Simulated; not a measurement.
**A point defect in AlP**

The calculation used an electronic-structure code, DFT PBE, scalar-relativistic, plane waves, PAW. Run with 420 eV cutoff, 2×2×2 k-mesh, shifted by half a step, Gaussian smearing of 0.01 eV, collinear spin in charge +1, -1 alone.

Host crystal, relaxed:

```xyz
2
Lattice="0.0000 2.7537 2.7537 2.7537 0.0000 2.7537 2.7537 2.7537 0.0000" Properties=species:S:1:pos:R:3 pbc="T T T"
Al    0.0000    0.0000    0.0000
P     4.1305    4.1305    4.1305
```

Supercell of 32 atoms, rows in host cell vectors: 1 -3 1; -3 1 1; 1 1 -3. Atoms relax at the host's cell, keeping the symmetry that the supercell leaves at the site. The cell is small, so energies carry finite-size errors of tenths of an eV. The host's Kohn–Sham gap is 1.63 eV. Atoms are taken from and returned to the elements' standard states. Charged cells are corrected for image charges with the computed static dielectric tensor (mean 10.4) and aligned with the host's potential at far atoms (alignment terms reach 0.36 eV; the program doubts the alignment in some charges, where it is up to 0.36 eV). No band-filling term is added, and the Fermi level counts from the host's valence band top.

The defect is a foreign atom on an Al site at (0.000, 0.000, 0.000) of the host cell.

```tsv
charge	E_f at the valence band top (eV)	over the neutral state (eV)	moment (μB)	largest move (Å)	atoms near the site
+1	1.44	0.53	0.50	0.16	4 P at 2.54 Å
0	0.91	0.00	0.00	0.14	4 P at 2.53 Å
-1	2.99	2.08	0.50	0.14	4 P at 2.53 Å
```

Among the charges computed the stable one is 0 at the valence band top and stays so across the gap. In charge +1, -1 the extra carrier would gain by moving to a band edge of the host, so it isn't bound in the gap. In charge +1, -1 the cell has partly filled bands: a level of the defect may be part filled, the carrier may sit in the host's bands, or levels may cross between the k points, so transitions that involve it are doubtful. Fractional moments come from partly filled bands of the small cell.

(1) Which element is it? Judge by the nearest distance in charge 0 and covalent radii.
A. F
B. Ta
C. In
D. O
E. Zn

Answers

(1) C. The nearest neighbour is P at 2.53 Å, and the summed covalent radii with P are 1.64 Å for F, 2.49 Å for In, 1.73 Å for O, 2.77 Å for Ta, 2.29 Å for Zn, so In fits best. Bonds can miss such sums by a tenth of an ångström or more.

Time and hardware: 7 of the runs behind this took 1.9 to 77 s of wall time each (median 31 s), on 1 to 4 threads of Arm Neoverse N1 or Arm Neoverse V1 (where recorded). For example: PBE single point, 3.9 s on 4 threads; PBE relaxation (3 runs), 39 to 77 s each on 4 threads. Launch command of the longest: `dft run input.yaml --threads 4 --pin off --max-ram 6144MiB --backend cpu --events-out ev --progress --plain --runs-dir out`. This isn't a like-for-like benchmark. Some machines were shared with other jobs. The program was a development build.
